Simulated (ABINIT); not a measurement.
# CdO (P6_3mc) in ABINIT: convergence with cutoff

Aim: find how far cutoff must go before the results for CdO settle, at BLYP. This setting moves, with any that are tied to it; all else stays.

Everything below comes from runs of ABINIT 10.8.3 (patched build). Logs are shortened: lines on timing, memory, paths and dates and some standing lists are left out, and cuts for length are marked. The log counts tension as positive stress, the text compression.

### 1 The structure

It takes space group P6_3mc (No. 186, hexagonal). Conventional cell: a = 3.644 Å, b = 3.644 Å, c = 5.728 Å, α = 90.00°, β = 90.00°, γ = 120.00°. Cd (site symmetry 3m) has 4 O at 2.20 to 2.22 Å as nearest neighbours. Around O (site symmetry 3m) lie 4 Cd at 2.20 to 2.22 Å.

Measurements of this composition are mostly on another form, of space group No. 225.

### 2 With cutoff 17 Ha

Input file run.abi:

```
pp_dirpath "./"
pseudos "Cd_ONCV_PBE-1.2.upf, O_ONCV_PBE-1.2.upf"

acell 6.8859628442 6.8859628444 10.8252849744
rprim
     1.0000000000     0.0000000000     0.0000000000
    -0.5000000000     0.8660254038     0.0000000000
     0.0000000000     0.0000000000     1.0000000000
ntypat 2
znucl 48 8
natom 4
typat 1 1 2 2
xred
     0.3333333333     0.6666666667     0.9986615200
     0.6666666667     0.3333333333     0.4986615200
     0.3333333333     0.6666666667     0.3862384800
     0.6666666667     0.3333333333     0.8862384800

ecut 462.593566 eV

kptopt 1
ngkpt 8 8 5
nshiftk 1
shiftk 0.0 0.0 0.0

ixc -106131

nband 32
occopt 3
tsmear 0.1 eV

nstep 100
tolvrs 1.0e-10

iomode 3
prtwf 0
prtden 0
prteig 0
prtebands 0
enunit 2
```

Potentials or basis: SG15 NC PBE v1.2.

The run is started by

```bash
$ mpirun --bind-to none -np 4 abinit run.abi > log 2>&1
```

Run time: 14 s. Hardware: 4 MPI ranks of Arm Neoverse V2, shared host; peak memory 0.24 GiB.

Results (log left out):

```
Free energy                                           : -9305.7765 eV
Band gap on the k mesh                                : none (metal or under the smearing width)
Valence electrons inside the program's atomic spheres : Cd 17.04, 17.03; O 6.06
```

### 3 With cutoff 21 Ha

Changes to run.abi since step 2:

```diff
@@ -18,3 +18,3 @@
 
-ecut 462.593566 eV
+ecut 571.439111 eV
```

Potentials or basis: SG15 NC PBE v1.2.

The run is started by

```bash
$ mpirun --bind-to none -np 4 abinit run.abi > log 2>&1
```

It took 17 s on 4 MPI ranks of Arm Neoverse V2, shared host; peak memory 0.28 GiB.

Results (log left out):

* Free energy: -9313.6461 eV
* Largest force: 0.006 eV/Å
* Band gap on the k mesh: none (metal or under the smearing width)
* Valence electrons inside the program's atomic spheres: Cd 17.04; O 6.09

### 4 With cutoff 25 Ha

Changes to run.abi since step 3:

```diff
@@ -18,3 +18,3 @@
 
-ecut 571.439111 eV
+ecut 680.284656 eV
```

The run is started by

```bash
$ mpirun --bind-to none -np 4 abinit run.abi > log 2>&1
```

Run time: 21 s. Hardware: 4 MPI ranks of Arm Neoverse V2, shared host; peak memory 0.28 GiB.

It converged, with:

- Free energy: -9317.3287 eV
- Largest force: 0.011 eV/Å
- Band gap on the k mesh: none (metal or under the smearing width)
- Valence electrons inside the program's atomic spheres: Cd 17.07; O 6.10

### 5 With cutoff 29.5 Ha

Changes to run.abi since step 4:

```diff
@@ -18,3 +18,3 @@
 
-ecut 680.284656 eV
+ecut 802.735894 eV
```

The run is started by

```bash
$ mpirun --bind-to none -np 4 abinit run.abi > log 2>&1
```

Wall time 31 s (4 MPI ranks of Arm Neoverse V2, shared host); peak memory 0.32 GiB.

Results (log left out):

| Item | Value |
| --- | --- |
| Free energy | -9318.9326 eV |
| Largest force | 0.040 eV/Å |
| Band gap on the k mesh | none (metal or under the smearing width) |
| Valence electrons inside the program's atomic spheres | Cd 17.05; O 6.10 |

### 6 With cutoff 35.5 Ha

Changes to run.abi since step 5:

```diff
@@ -18,3 +18,3 @@
 
-ecut 802.735894 eV
+ecut 966.004212 eV
```

Potentials or basis: SG15 NC PBE v1.2.

The run is started by

```bash
$ mpirun --bind-to none -np 4 abinit run.abi > log 2>&1
```

It took 42 s on 4 MPI ranks of Arm Neoverse V2, shared host; peak memory 0.36 GiB.

Results (log left out):

* Free energy: -9319.4831 eV
* Largest force: 0.005 eV/Å
* Band gap on the k mesh: none (metal or under the smearing width)
* Valence electrons inside the program's atomic spheres: Cd 17.05; O 6.10

### 7 With cutoff 42 Ha

Changes to run.abi since step 6:

```diff
@@ -18,3 +18,3 @@
 
-ecut 966.004212 eV
+ecut 1142.878222 eV
```

The run is started by

```bash
$ mpirun --bind-to none -np 4 abinit run.abi > log 2>&1
```

It took 53 s on 4 MPI ranks of Arm Neoverse V2, shared host; peak memory 0.44 GiB.

It converged, with:

```
Free energy                                           : -9319.5481 eV
Pressure                                              : 5.5 GPa
Largest force                                         : 0.016 eV/Å
Band gap on the k mesh                                : none (metal or under the smearing width)
Valence electrons inside the program's atomic spheres : Cd 17.05; O 6.10
```

### 8 With cutoff 48.5 Ha

Changes to run.abi since step 7:

```diff
@@ -18,3 +18,3 @@
 
-ecut 1142.878222 eV
+ecut 1319.752233 eV
```

The run is started by

```bash
$ mpirun --bind-to none -np 4 abinit run.abi > log 2>&1
```

It took 70 s on 4 MPI ranks of Arm Neoverse V2, shared host; peak memory 0.48 GiB.

The run converged. Its results:

```
Free energy                                           : -9319.5497 eV
Pressure                                              : 5.5 GPa
Largest force                                         : 0.020 eV/Å
Band gap on the k mesh                                : none (metal or under the smearing width)
Valence electrons inside the program's atomic spheres : Cd 17.04; O 6.10
```

### 9 With cutoff 56.5 Ha

Changes to run.abi since step 8:

```diff
@@ -18,3 +18,3 @@
 
-ecut 1319.752233 eV
+ecut 1537.443323 eV
```

Potentials or basis: SG15 NC PBE v1.2.

The run is started by

```bash
$ mpirun --bind-to none -np 4 abinit run.abi > log 2>&1
```

Wall time 86 s (4 MPI ranks of Arm Neoverse V2, shared host); peak memory 0.52 GiB.

The run converged. Its results:

```yaml
Free_energy: -9319.5561 eV
Pressure: 5.5 GPa
Band_gap_on_the_k_mesh: none (metal or under the smearing width)
Valence_electrons_inside_the_program's_atomic_spheres: Cd 17.05; O 6.11
```

### 10 With cutoff 67 Ha

Changes to run.abi since step 9:

```diff
@@ -18,3 +18,3 @@
 
-ecut 1537.443323 eV
+ecut 1823.162878 eV
```

Potentials or basis: SG15 NC PBE v1.2.

The run is started by

```bash
$ mpirun --bind-to none -np 4 abinit run.abi > log 2>&1
```

run.abo:

```text
.Version 10.8.3 of ABINIT
 Symmetries : space group P6_3 m c (#186); Bravais hP (primitive hexag.)
================================================================================
 Values of the parameters that define the memory need of the present run
     intxc =       0    ionmov =       0      iscf =       7    lmnmax =       6
     lnmax =       6     mgfft =      80  mpssoang =       3    mqgrid =    3989
     natom =       4  nloc_mem =       1    nspden =       1   nspinor =       1
    nsppol =       1      nsym =      12    n1xccc =       0    ntypat =       2
    occopt =       3   xclevel =       2
       mpw =       11670          nfft =      233280          nkpt =          30
================================================================================
================================================================================

--------------------------------------------------------------------------------
------------- Echo of variables that govern the present computation ------------
--------------------------------------------------------------------------------
 -outvars: echo values of preprocessed input variables --------
            acell      6.8859628442E+00  6.8859628444E+00  1.0825284974E+01 Bohr
              amu      1.12411000E+02  1.59994000E+01
             ecut      6.70000000E+01 Hartree
           enunit           2
              ixc     -106131
         kptrlatt        8    0    0      0    8    0      0    0    5
          kptrlen      5.41264249E+01
            natom           4
            nband          32
            ngfft          54      54      80
             nkpt          30
            nstep         100
             nsym          12
           ntypat           2
           occopt           3
           prtden           0
        prtebands           0
           prteig           0
            prtwf           0
            rprim      1.0000000000E+00  0.0000000000E+00  0.0000000000E+00
                      -5.0000000000E-01  8.6602540380E-01  0.0000000000E+00
                       0.0000000000E+00  0.0000000000E+00  1.0000000000E+00
          spgroup         186
           tolvrs      1.00000000E-10
           tsmear      3.67493222E-03 Hartree
            typat      1  1  2  2
           xangst     -3.5279066660E-11  2.1038035340E+00  5.7208266313E+00
                       1.8219473049E+00  1.0519017670E+00  2.8565795783E+00
                      -3.5279066660E-11  2.1038035340E+00  2.2125648562E+00
                       1.8219473049E+00  1.0519017670E+00  5.0768119093E+00
            xcart     -6.6667773965E-11  3.9756125019E+00  1.0810795547E+01
                       3.4429814221E+00  1.9878062510E+00  5.3981530598E+00
                      -6.6667773965E-11  3.9756125019E+00  4.1811416141E+00
                       3.4429814221E+00  1.9878062510E+00  9.5937841013E+00
             xred      3.3333333333E-01  6.6666666667E-01  9.9866152000E-01
                       6.6666666667E-01  3.3333333333E-01  4.9866152000E-01
[... 135 lines left out ...]
    4     -0.00000000000000    -0.00000000000000    -0.00019562588908
 frms,max,avg= 1.1294466E-04 1.9562589E-04   0.000E+00  0.000E+00 -1.956E-04 h/b

 cartesian forces (eV/Angstrom) at end:
    1      0.00000000000000     0.00000000000000     0.01005948767500
    2     -0.00000000000000    -0.00000000000000     0.01005948767500
    3      0.00000000000000     0.00000000000000    -0.01005948767500
    4     -0.00000000000000    -0.00000000000000    -0.01005948767500
 frms,max,avg= 5.8078479E-03 1.0059488E-02   0.000E+00  0.000E+00 -1.006E-02 e/A
 length scales=  6.885962844200  6.885962844400 10.825284974400 bohr
              =  3.643894609803  3.643894609909  5.728494106097 angstroms
 Fermi (or HOMO) energy (hartree) =   0.15181   Average Vxc (hartree)=  -0.36943
 Eigenvalues (hartree) for nkpt=  30  k points:
 kpt#   1, nband= 32, wtk=  0.00313, kpt=  0.0000  0.0000  0.0000 (reduced coord)
  -3.53852   -3.53851   -2.11482   -2.11459   -2.11459   -2.11459   -2.11455   -2.11455
  -0.47285   -0.46235   -0.11376   -0.11376   -0.11039   -0.10799   -0.10799   -0.08694
  -0.08694   -0.07776   -0.07776   -0.07134   -0.00003    0.11882    0.11882    0.13663
   0.14016    0.14206    0.14206    0.29103    0.39183    0.57029    0.57029    0.59827
      occupation numbers for kpt#   1
   2.00000    2.00000    2.00000    2.00000    2.00000    2.00000    2.00000    2.00000
   2.00000    2.00000    2.00000    2.00000    2.00000    2.00000    2.00000    2.00000
   2.00000    2.00000    2.00000    2.00000    2.00000    1.99975    1.99975    1.96835
   1.91930    1.86834    1.86834    0.00000    0.00000    0.00000    0.00000    0.00000
 prteigrs : prtvol=0 or 1, do not print more k-points.

 Fermi (or HOMO) energy (eV) =   4.13096   Average Vxc (eV)= -10.05268
 Eigenvalues (   eV  ) for nkpt=  30  k points:
 kpt#   1, nband= 32, wtk=  0.00313, kpt=  0.0000  0.0000  0.0000 (reduced coord)
 -96.28810  -96.28780  -57.54724  -57.54102  -57.54102  -57.54097  -57.53984  -57.53984
 -12.86682  -12.58122   -3.09568   -3.09568   -3.00388   -2.93864   -2.93864   -2.36585
  -2.36585   -2.11588   -2.11588   -1.94132   -0.00073    3.23326    3.23326    3.71794
   3.81406    3.86570    3.86570    7.91938   10.66225   15.51842   15.51842   16.27969
 prteigrs : prtvol=0 or 1, do not print more k-points.

--- !EnergyTerms
iteration_state     : {dtset: 1, }
comment             : Components of total free energy in Hartree
kinetic             :  1.17512777034110E+02
hartree             :  9.51114780280862E+01
xc                  : -3.44696264729450E+01
Ewald energy        : -2.27652612119041E+02
psp_core            :  1.21449692218890E+01
local_psp           : -2.68650071329082E+02
non_local_psp       : -3.64842760355234E+01
internal            : -3.42487361672506E+02
'-kT*entropy'       : -1.25972903337165E-04
total_energy        : -3.42487487645410E+02
total_energy_eV     : -9.31955931073489E+03
band_energy         : -4.22646944484650E+01
...

 Cartesian components of stress tensor (hartree/bohr^3)
  sigma(1 1)= -1.88620610E-04  sigma(3 2)=  0.00000000E+00
  sigma(2 2)= -1.88620612E-04  sigma(3 1)=  0.00000000E+00
  sigma(3 3)= -1.91440530E-04  sigma(2 1)=  4.54973220E-13

-Cartesian components of stress tensor (GPa)         [Pressure=  5.5771E+00 GPa]
- sigma(1 1)= -5.54940994E+00  sigma(3 2)=  0.00000000E+00
- sigma(2 2)= -5.54941001E+00  sigma(3 1)=  0.00000000E+00
- sigma(3 3)= -5.63237486E+00  sigma(2 1)=  1.33857743E-08

== END DATASET(S) ==============================================================
================================================================================

 -outvars: echo values of variables after computation  --------
            acell      6.8859628442E+00  6.8859628444E+00  1.0825284974E+01 Bohr
           etotal     -3.4248748765E+02
            fcart      6.2565431364E-28  3.6122168639E-28  1.9562588908E-04
                      -6.2565431364E-28 -3.6122168639E-28  1.9562588908E-04
                       6.2565431364E-28  3.6122168639E-28 -1.9562588908E-04
                      -6.2565431364E-28 -3.6122168639E-28 -1.9562588908E-04
            rprim      1.0000000000E+00  0.0000000000E+00  0.0000000000E+00
                      -5.0000000000E-01  8.6602540380E-01  0.0000000000E+00
                       0.0000000000E+00  0.0000000000E+00  1.0000000000E+00
           strten     -1.8862060993E-04 -1.8862061248E-04 -1.9144053025E-04
                       0.0000000000E+00  0.0000000000E+00  4.5497321992E-13
           xangst     -3.5279066660E-11  2.1038035340E+00  5.7208266313E+00
                       1.8219473049E+00  1.0519017670E+00  2.8565795783E+00
                      -3.5279066660E-11  2.1038035340E+00  2.2125648562E+00
                       1.8219473049E+00  1.0519017670E+00  5.0768119093E+00
             xred      3.3333333333E-01  6.6666666667E-01  9.9866152000E-01
                       6.6666666667E-01  3.3333333333E-01  4.9866152000E-01
                       3.3333333333E-01  6.6666666667E-01  3.8623848000E-01
                       6.6666666667E-01  3.3333333333E-01  8.8623848000E-01
 Calculation completed.
```

It took 1.9 min on 4 MPI ranks of Arm Neoverse V2, shared host; peak memory 0.64 GiB.

What came out:

```
Free energy                                           : -9319.5593 eV
Pressure                                              : 5.6 GPa
Largest force                                         : 0.010 eV/Å
Band gap on the k mesh                                : none (metal or under the smearing width)
Valence electrons inside the program's atomic spheres : Cd 17.05; O 6.11
```

### 11 Summary

| cutoff | energy less the tightest run, at zero smearing (meV/atom) | largest force (eV/Å) | SCF cycles | CPU time (s) |
| --- | --- | --- | --- | --- |
| 17 Ha | 3445.69 | 0.001 | 13 | 55 |
| 21 Ha | 1478.30 | 0.006 | 11 | 68 |
| 25 Ha | 557.65 | 0.011 | 11 | 84 |
| 29.5 Ha | 156.69 | 0.040 | 12 | 120 |
| 35.5 Ha | 19.04 | 0.005 | 12 | 170 |
| 42 Ha | 2.80 | 0.016 | 11 | 210 |
| 48.5 Ha | 2.41 | 0.020 | 12 | 280 |
| 56.5 Ha | 0.80 | 0.002 | 12 | 340 |
| 67 Ha | 0.00 | 0.010 | 12 | 460 |

Against the tightest run, the energy stays within 1 meV/atom from 56.5 Ha on. Not settled before the last step: the largest force (to 0.005 eV/Å). The tightest run that finished is the yardstick and may itself not be fully converged.

Caveats: the potentials were made for another functional, which shifts forces and pressure.
